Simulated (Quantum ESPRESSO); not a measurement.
# Sn2Ir under changes of volume

One of the cells (21.217 Å³/atom); the others are scaled copies at fixed shape and fractional positions:

```
Ir Sn
1.0
     0.00000    3.16900    3.16900
     3.16900    0.00000    3.16900
     3.16900    3.16900    0.00000
Ir Sn
1 2
Cartesian
  0.0000 0.0000 0.0000
  4.7535 4.7535 4.7535
  1.5845 1.5845 1.5845
```

| Item | Value |
| --- | --- |
| Program | Quantum ESPRESSO 7.5 |
| Functional | PBEsol |
| Potentials or basis | GBRV 1.5 PBEsol |
| Cutoff | 925 eV |
| Density cutoff | 7401 eV |
| k mesh | 7 × 7 × 7 |
| Occupations | fermi-dirac, width 0.05 eV |
| Spin | no spin polarisation |

```csv
volume (Å³/atom),energy over the lowest point (meV/atom),pressure (GPa)
19.944,?,?
20.368,15.60,5.9
20.792,3.79,2.7
21.217,0.00,0.0
21.641,3.03,-2.4
22.065,11.87,-4.5
22.490,25.68,-6.2
```

Task: What does the run at 19.944 Å³/atom give?

Result: Energy over the lowest point 36.57 meV/atom; pressure 9.6 GPa.

Worked out: A Birch-Murnaghan fit of order 3 (a polynomial in V^(-2/3)) to the other rows has its minimum at 21.23 Å³/atom with B0 = V·E''(V) = 128 GPa and B' = 7.0. It gives 36.74 meV/atom at 19.944 Å³/atom, against the run's 36.57, and -dE/dV = 9.9 GPa, against 9.6.

Energies are extrapolated to zero smearing.

Timing: 7 timed runs behind this (PBEsol single point; inputs of 3 atoms) needed 37 to 50 s of wall time each (median 40 s), on 2 MPI ranks of AMD EPYC 7R43 (Zen 3). Launch command: `OMP_NUM_THREADS=1 mpirun -n 2 pw.x -nk 2 -in pw.in > pw.out`. The hosts were shared with other jobs, which can slow a run.
